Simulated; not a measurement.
Cd$_{2}$SnO$_{4}$: predicting SCF behaviour

System: Cd$_{2}$SnO$_{4}$, the coordinates of a database entry, unrelaxed (space group Pbam); the cell holds 14 atoms. Forces or pressure are large there, so the entry is far from the computed equilibrium and may be faulty or of a sample under other conditions. Source: COD entry 1522049; it may be a high-temperature, high-pressure or metastable form.

```xyz
14
Lattice="5.5460 0.0000 0.0000 0.0000 9.8880 0.0000 0.0000 0.0000 3.1930" Properties=species:S:1:pos:R:3 pbc="T T T"
O     2.0520    3.0653    0.0000
O     3.4940    6.8227    0.0000
O     4.8250    1.8787    0.0000
O     0.7210    8.0093    0.0000
Cd    0.3217    3.1642    1.5965
Cd    5.2243    6.7238    1.5965
Cd    3.0947    1.7798    1.5965
Cd    2.4513    8.1082    1.5965
Sn    0.0000    0.0000    0.0000
Sn    2.7730    4.9440    0.0000
O     1.1647    0.4944    1.5965
O     4.3813    9.3936    1.5965
O     3.9377    4.4496    1.5965
O     1.6083    5.4384    1.5965
```

Site labels below count the atoms in this order, from 1.

Computed with an electronic-structure code, DFT, PBE, PAW, plane waves, scalar-relativistic.

* Plane-wave cutoff: 420 eV
* k-point mesh: 4×2×6 (Γ-centred)
* Occupations: Fermi–Dirac smearing, 0.05 eV
* Valence electrons: 156
* Spin: off

The starting density is a sum of atomic densities corrected by a trained network, so it is already close to self-consistency.

Gaps of semilocal functionals run low against measured ones.

Default run: converged in 7 iterations, with a gap of 0.71 eV on the k-mesh. The search for lower states is off, and runs that name a mixer don't switch to direct minimisation.

Question: What happens with Broyden, β 0.5, history 8, no preconditioner (limit 100 iterations)?

Answer: Converged in 7 iterations: the same free energy.

Question: Change to cutoff 180 eV (limit 100 iterations). Does it converge, and to what?

Answer: Converged in 9 iterations: free energy shifted by +15315 meV/atom, so these numbers say nothing of the material, forces change by up to 2.567 eV/Å, pressure 22.4 GPa against 12.6.

Question: Outcome with cutoff 700 eV?

Answer: Converged in 7 iterations: free energy shifted by -5.6 meV/atom, forces change by up to 0.002 eV/Å.

Launched as:
```sh
dft run input.yaml --threads 2 --pin off --max-ram 5120MiB --backend cpu --events-out ev --progress --plain --runs-dir out
```

Machine: 2 threads of Intel(R) Xeon(R) Platinum 8488C (Sapphire Rapids), on a shared host.

Question: Estimate the wall time and peak memory of the default run on this machine.

Answer: 8.6 s, 0.71 GiB (7 iterations, 24 k-points after symmetry).
